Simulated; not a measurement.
## BePd (Pm-3m)

Theory: DFT PBEsol, scalar-relativistic, plane waves, PAW.

Settings: cutoff 420 eV, Γ-centred mesh 14×14×14 on the computed 2-atom cell, Gaussian smearing of 0.10 eV; no spin polarisation.

The structure is relaxed at this level of theory with its symmetry kept. Whether it is the stable form of this composition wasn't checked.

```cif
data_structure
_symmetry_space_group_name_H-M 'P 1'
_symmetry_Int_Tables_number 1
_cell_length_a 2.7976
_cell_length_b 2.7976
_cell_length_c 2.7976
_cell_angle_alpha 90.000
_cell_angle_beta 90.000
_cell_angle_gamma 90.000
_cell_volume 21.90
loop_
_atom_site_label
_atom_site_type_symbol
_atom_site_fract_x
_atom_site_fract_y
_atom_site_fract_z
_atom_site_occupancy
Be1 Be 0.00000 0.00000 0.00000 1
Pd1 Pd 0.50000 0.50000 0.50000 1
```

Problem. Formation energy from the elements' standard states (uncorrected)?

Solution. -0.622 eV/atom.

Problem. Density of states at the Fermi level?

Solution. 1.36 states/eV per cell.

Problem. Bulk modulus?

Solution. 191 GPa.

Problem. Its pressure derivative?

Solution. 4.6.

Problem. Bader charges (e)?

Solution. Be (1 in the cell) 1.47, Pd (1 in the cell) -1.47.

Time and hardware: 8 of the runs behind this took 1.6 to 18 s of wall time each (median 3.4 s), on 1 to 4 threads of Arm Neoverse V1 (where recorded). For example: PBEsol single point (5 runs), 3 to 18 s each on one thread; PBEsol cell relaxation, 10 s on one thread. This isn't a like-for-like benchmark. Some hosts were shared, and the program was a development build.
